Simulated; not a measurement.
# Two runs on ZrPt

The cell comes from COD entry 1523369, which wasn't checked; take it as a given geometry.

First run: DFT, PBE, PAW with the program's default frozen-core files, scalar-relativistic.

Command: `dft run input.yaml --threads 1 --pin off --max-ram 2048MiB --backend cpu --events-out ev --progress --plain --runs-dir out` The run took 27 s on 1 thread of Intel(R) Xeon(R) Platinum 8175M CPU @ 2.50GHz (Skylake/Cascade Lake) (shared host), peak memory 0.49 GiB.

```yaml
crystal:
  lattice:
    - [3.31, 0.0, 0.0]
    - [0.0, 3.31, 0.0]
    - [0.0, 0.0, 3.31]
  atoms:
    - { symbol: Zr, position: [0.5, 0.5, 0.5] }
    - { symbol: Pt, position: [0.0, 0.0, 0.0] }
kpoints:
  mp_grid: { grid: [11, 11, 11] }
  band_path:
    path:
      - [0.0, 0.0, 0.0]
      - [0.0, 0.5, 0.0]
      - [0.5, 0.5, 0.0]
      - [0.0, 0.0, 0.0]
      - [0.5, 0.5, 0.5]
      - [0.0, 0.5, 0.0]
      - [0.5, 0.5, 0.5]
      - [0.5, 0.5, 0.0]
    npoints: 14
scf:
  occupations: { method: fermi_dirac, width: 0.08 }
hamiltonian:
  xc: pbe
  pseudopotentials: { kind: paw }
output:
  forces: true
  stress: true
  eigenvalues: true
  efg: { contact_densities: true }
  populations: true
  bader: true
  dos: { projected: true, de: 0.2, e_range: [-14, 8] }
  write_density: true
  write_potential: true
  elf: true
  volumetric_format: npy
```

Result: converged; pressure 7.41 GPa; no gap on the k mesh; 6 SCF iterations.

Spin–orbit coupling is left out, though it moves levels of the heavy atoms by tenths of an eV or more.

The input is then changed:

```diff
@@ -8,5 +8,5 @@
     - { symbol: Pt, position: [0.0, 0.0, 0.0] }
 kpoints:
-  mp_grid: { grid: [11, 11, 11] }
+  mp_grid: { grid: [11, 11, 11], shift: [0.5, 0.5, 0.5] }
   band_path:
     path:
@@ -22,7 +22,9 @@
 scf:
   occupations: { method: fermi_dirac, width: 0.08 }
+  convergence: { dr2_threshold: 1.0e-11 }
 hamiltonian:
   xc: pbe
   pseudopotentials: { kind: paw }
+  hubbard: { sites: [{ species: Pt, l: d, u_eff: 2.0 }], double_counting: amf }
 output:
   forces: true
@@ -31,6 +33,4 @@
   efg: { contact_densities: true }
   populations: true
-  bader: true
-  dos: { projected: true, de: 0.2, e_range: [-14, 8] }
   write_density: true
   write_potential: true
```

**Question.** Predict the outcome of the changed run.

**Answer.** It converged; pressure 7.33 GPa; no gap on the k mesh; 11 SCF iterations.

The results part of its log:

```
SCF 1 converged in 11 iterations: F = -16708.686489 eV  dr2 = 2.90e-13
  greatest PAW one-centre occupation: 1.000 electrons in one spin orbital (limit 2), on the Pt atom at site 1 (counted from 0), in its partial waves of l = 0
NSCF: frozen V_eff on 99 k-points
SCF converged after 11 iterations
Free energy (F): -16708.686489 eV
Harris-Foulkes:  -16708.686489 eV  (|F-HF|=3.64e-12)
Internal energy: -16708.643327 eV  (E = F + TS)
E sigma→0 (E₀):  -16708.664908 eV
Entropy (-TS):   -0.043162 eV (-21.581 meV/atom)
Fermi energy:    19.287178 eV
--- Per-component energies (eV) ---
  E_band       = -252.264426
  E_kinetic    = 974.277961
  E_local      = -2332.572439  (includes V_loc(G=0)·N_el)
  E_nonlocal   = 277.960533
  E_hartree    = 847.480837
  E_xc         = -425.717767
  E_vxc        = -496.729292  (∫ρ·V_xc dr)
  E_hubbard    = -0.000206  (on-site DFT+U / exact-exchange correction)
  E_vhub       = -0.000412  (the Hubbard potential's part of the band-sum identity)
  E_paw        = -12408.198612  (= ΣΔE_a)
  E_vpaw       = -370.162643  (= ΣTr[D̂ρ^β])
  E_aug_tail   = 0.000216  (compensation charges beyond the density's cutoff)
  E_ewald      = -3641.873849
  E_smearing   = -0.043162  (= −TS)
  E_closure    = 0.000000  (closes the sum)
  Σ components = -16708.686489   (vs F -16708.686489, Δ=0.00e0)
DFT+U double counting: amf (around mean field; hamiltonian.hubbard.double_counting)
--- Forces (eV/Å), atoms counted from 1 ---
  atom   1  Zr     0.00000000    -0.00000000     0.00000000
  atom   2  Pt    -0.00000000     0.00000000     0.00000000
  max |Σ_I F_I| component: 1.76e-29 eV/Å
--- Stress (GPa, compression-positive) ---
        7.329186      -0.000000       0.000000
        0.000000       7.329186       0.000000
        0.000000       0.000000       7.329186
  P = ⅓ Tr σ = 7.3292 GPa (73.292 kbar)
--- PAW observables at the nuclei: V_zz in 10²¹ V/m², potentials from the cell's mean, atoms counted from 1 ---
  atom   1  Zr V_zz =    +0.000000   η = 0.0000   by run symmetry: forbidden
            electrostatic potential = -5934.605396 V   contact ρ = 490531.557836 e/Å³
  atom   2  Pt V_zz =    +0.000000   η = 0.0000   by run symmetry: forbidden
            electrostatic potential = -16122.694982 V   contact ρ = 12084763.860229 e/Å³
--- Band table (eV; the first three rows and the last of 56) ---
  k-point 0: bands = ["-79.5433", "-33.7582", "-33.7577", "-33.7577", "-30.0971", "-7.9642", "-7.9601", "-7.9601", "11.0643", "13.5683", "13.5683", "15.9632", "15.9632", "16.0498", "20.0775", "20.0775", "22.6303", "23.0780", "23.0780"]
  k-point 1: bands = ["-79.5432", "-33.7640", "-33.7575", "-33.7573", "-30.0903", "-8.0296", "-7.9587", "-7.9570", "11.3853", "13.6946", "13.7925", "15.8969", "15.9258", "16.1316", "19.7981", "20.1763", "21.7982", "22.1948", "23.0540"]
  k-point 2: bands = ["-79.5430", "-33.7741", "-33.7567", "-33.7565", "-30.0790", "-8.1416", "-7.9525", "-7.9516", "11.9851", "13.9308", "14.1846", "15.8388", "15.8690", "16.2236", "19.3141", "20.1441", "21.0046", "21.2318", "22.8052"]
  k-point 55: bands = ["-79.5413", "-33.7834", "-33.7834", "-33.7834", "-30.0023", "-8.2804", "-8.2804", "-8.2804", "14.9955", "14.9955", "14.9955", "16.7231", "16.7231", "16.7231", "17.4393", "17.4393", "21.3739", "23.7975", "23.7975"]
Occupation matrices written to <dir>
--- Löwdin populations: 2 sites ---
  site symbol       q [e]
     0     Zr     11.8952
     1     Pt     17.8812
  spilling = 0.007453 (of n_electrons = 30.000000)
```
